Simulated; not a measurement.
**What a change of settings does to a run on EuP**

The cell is the one relaxed in the Materials Project (mp-20300), not relaxed further here; entries there can be hypothetical.

First run: DFT, PBEsol, PAW with the program's default frozen-core files, scalar-relativistic.

Command: `dft run input.yaml --threads 1 --pin off --max-ram 3072MiB --backend cpu --events-out ev --progress --plain --runs-dir out` The run took 8.4 s on 1 thread of Arm Neoverse V1, with other jobs on the host.

```yaml
crystal:
  lattice:
    - [0.0, 2.9580733393, 2.9580733393]
    - [2.9580733393, 0.0, 2.9580733393]
    - [2.9580733393, 2.9580733393, 0.0]
  atoms:
    - { symbol: Eu, position: [0.0, 0.0, 0.0], spin: 7.0 }
    - { symbol: P, position: [0.5, 0.5, 0.5] }
magnetization:
  spin_polarized: true
kpoints:
  mp_grid: { grid: [10, 10, 10] }
scf:
  occupations: { method: fermi_dirac, width: 0.05 }
hamiltonian:
  xc: pbesol
  pseudopotentials: { kind: paw }
output:
  forces: true
  stress: true
  eigenvalues: true
  efg: { contact_densities: true }
basis:
  ecutwfc: 300
```

Result: converged; pressure -4.25 GPa; moment 6.24 μB; 11 SCF iterations.

Semilocal functionals without a Hubbard term describe localised f shells poorly; where the shell is localised, the real material differs.

No spin–orbit coupling, which matters for the heavy atoms here.

A second run of a changed input logged this at its end:

```
Error: YAML parse error: `scf.occupations.method` is required: fixed only where the cell keeps a band gap throughout the run, explicit beside scf.occupations.values (under evaluate: without them), else a smearing such as fermi_dirac (scf.occupations.width is optional; its entry in the input reference gives the default)
```

Q: What was wrong with the input?

A: No occupation method, by this change (others could give a like log):
```diff
@@ -12,5 +12,5 @@
   mp_grid: { grid: [10, 10, 10] }
 scf:
-  occupations: { method: fermi_dirac, width: 0.05 }
+  max_iter: 50
 hamiltonian:
   xc: pbesol
```
